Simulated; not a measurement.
# Two runs on HfTc

The cell is COD entry 1523439, as deposited and not checked against the literature; nothing was relaxed. The listed cell was then made from it by scaling, straining or moving an atom.

First run: DFT, PBE, all-electron PAW with datasets made for the crystal, scalar-relativistic.

Command: `dft run input.yaml --threads 1 --pin off --max-ram 2048MiB --backend cpu --events-out ev --progress --plain --runs-dir out` The run took 90 s on 1 thread of Intel(R) Xeon(R) Platinum 8259CL CPU @ 2.50GHz (Skylake/Cascade Lake), with other jobs on the host, peak memory 1 GiB.

```yaml
crystal:
  lattice:
    - [3.1392, 0.0, 0.0]
    - [0.0, 3.1392, 0.0]
    - [0.0, 0.0, 3.27]
  atoms:
    - { symbol: Hf, position: [0.0, 0.0, 0.0] }
    - { symbol: Tc, position: [0.5, 0.5, 0.5] }
kpoints:
  mp_grid: { grid: [13, 13, 13] }
scf:
  occupations: { method: fermi_dirac, width: 0.05 }
hamiltonian:
  xc: pbe
  pseudopotentials: { kind: all_electron, datasets: crystal }
output:
  forces: true
  stress: true
  eigenvalues: true
  efg: { contact_densities: true }
```

Result: converged; pressure 17.42 GPa; 11 SCF iterations.

Spin polarisation is left out, and whether a magnetic state lies lower isn't shown here.

Spin–orbit coupling is left out, though it moves levels of the heavy atoms by tenths of an eV or more.

The input is then changed:

```diff
@@ -8,7 +8,8 @@
     - { symbol: Tc, position: [0.5, 0.5, 0.5] }
 kpoints:
-  mp_grid: { grid: [13, 13, 13] }
+  mp_grid: { grid: [6, 6, 6] }
 scf:
   occupations: { method: fermi_dirac, width: 0.05 }
+  mixing: { algorithm: msr1, beta: 0.7 }
 hamiltonian:
   xc: pbe
@@ -19,3 +20,4 @@
   eigenvalues: true
   efg: { contact_densities: true }
+accuracy: medium
```

(1) What does the second run give?

Answers

(1) It converged; energy at zero smearing -6.2 meV/atom from the first run; pressure 17.33 GPa; 11 SCF iterations.
